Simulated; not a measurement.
Method: DFT PBE, scalar-relativistic, plane waves, PAW.

Structure of WN:

```
W N
1.0
     0.00000    2.17611    2.17611
     2.17611    0.00000    2.17611
     2.17611    2.17611    0.00000
W N
1 1
Direct
  0.00000 0.00000 0.00000
  0.50000 0.50000 0.50000
```

Cutoff 420 eV; k points 16×16×16 on the computed 2-atom cell (Γ-centred); Gaussian smearing, width 0.10 eV; no spin polarisation.

Levels along Γ–X–U | K–Γ–L–W–X, in eV from the Fermi level, sorted by energy at each point. Points in fractions of the primitive reciprocal vectors: Γ (0.000 0.000 0.000), X (0.500 0.000 0.500), U (0.625 0.250 0.625), K (0.375 0.375 0.750), L (0.500 0.500 0.500), W (0.500 0.250 0.750).
```csv
point,"k (1/Å, with 2π)",band 8,band 9,band 10,band 11,band 12,band 13,band 14
Γ,0.000,-4.05,-3.10,-3.10,-3.10,-1.18,-1.18,1.40
-,0.206,-4.51,-3.32,-2.40,-2.40,-1.10,-0.16,2.02
-,0.412,-5.01,-3.88,-1.22,-1.22,-0.87,0.73,3.98
-,0.619,-5.28,-4.57,-0.53,0.01,0.01,1.39,6.17
-,0.825,-5.32,-5.23,-0.12,1.07,1.07,2.12,7.62
-,1.031,-5.21,-5.21,0.28,1.73,1.73,2.86,7.64
-,1.237,-5.06,-5.06,0.58,1.98,1.98,3.38,6.43
X,1.444,-4.99,-4.99,0.69,2.02,2.02,3.48,5.88
-,1.517,-5.05,-4.93,0.78,2.01,2.01,3.50,5.92
-,1.589,-5.22,-4.76,1.04,1.95,1.97,3.54,6.03
-,1.662,-5.47,-4.52,1.44,1.86,1.91,3.58,6.22
-,1.735,-5.76,-4.21,1.73,1.81,1.94,3.58,6.51
-,1.808,-6.08,-3.84,1.57,1.70,2.51,3.55,6.88
-,1.881,-6.39,-3.41,1.38,1.57,3.12,3.46,7.33
U,1.954,-6.69,-2.93,1.17,1.42,3.33,3.76,7.82
K,1.954,-6.69,-2.93,1.17,1.42,3.33,3.76,7.82
-,2.173,-7.40,-1.26,0.40,0.86,2.75,5.53,9.17
-,2.392,-7.30,-0.47,0.21,0.31,2.07,6.43,7.45
-,2.610,-6.95,-1.31,-0.48,0.62,1.41,5.85,5.99
-,2.829,-6.36,-2.05,-1.19,-0.28,0.57,4.14,4.90
-,3.048,-5.55,-2.62,-1.89,-1.52,-0.13,2.02,3.41
-,3.267,-4.65,-2.98,-2.60,-2.50,-0.76,-0.04,1.98
Γ,3.485,-4.05,-3.10,-3.10,-3.10,-1.18,-1.18,1.40
-,3.664,-4.61,-2.88,-2.88,-2.68,-0.58,-0.58,1.78
-,3.843,-5.54,-2.45,-2.45,-2.23,0.69,0.69,2.70
-,4.021,-6.43,-1.84,-1.84,-1.79,2.16,2.16,3.77
-,4.200,-7.16,-1.20,-1.08,-1.08,3.64,3.64,4.61
-,4.378,-7.69,-0.41,-0.29,-0.29,4.76,4.99,4.99
-,4.557,-8.02,0.35,0.35,0.52,4.12,6.01,6.01
L,4.736,-8.13,0.60,0.60,1.07,3.58,6.42,6.42
-,4.881,-8.08,0.36,0.58,1.02,3.90,6.32,6.35
-,5.027,-7.92,-0.12,0.37,1.03,4.40,6.02,6.40
-,5.173,-7.69,-0.56,-0.05,1.21,4.34,5.50,7.13
-,5.319,-7.45,-0.83,-0.49,1.48,3.87,4.80,8.36
-,5.465,-7.28,-0.95,-0.80,1.76,3.36,4.06,9.44
-,5.611,-7.29,-0.96,-0.93,1.96,2.97,3.46,9.36
W,5.756,-7.37,-0.95,-0.95,2.04,2.82,3.23,9.34
-,5.859,-7.32,-1.68,-0.24,2.03,2.69,3.33,9.04
-,5.963,-7.21,-2.40,0.41,2.03,2.43,3.49,8.31
-,6.066,-6.99,-3.10,0.97,2.03,2.11,3.60,7.46
-,6.169,-6.36,-3.75,1.43,1.72,2.03,3.64,6.71
-,6.272,-5.71,-4.33,1.27,1.76,2.03,3.59,6.21
-,6.375,-5.20,-4.79,0.86,1.96,2.03,3.51,5.95
X,6.478,-4.99,-4.99,0.69,2.02,2.02,3.48,5.88
```

Spin-orbit coupling is left out, which matters for the bands of heavy elements. Spin polarisation was left out, and a magnetic state may lie lower.

Cost: 1 run of about 0.39 core-minutes, on Arm Neoverse V1 (shared hosts).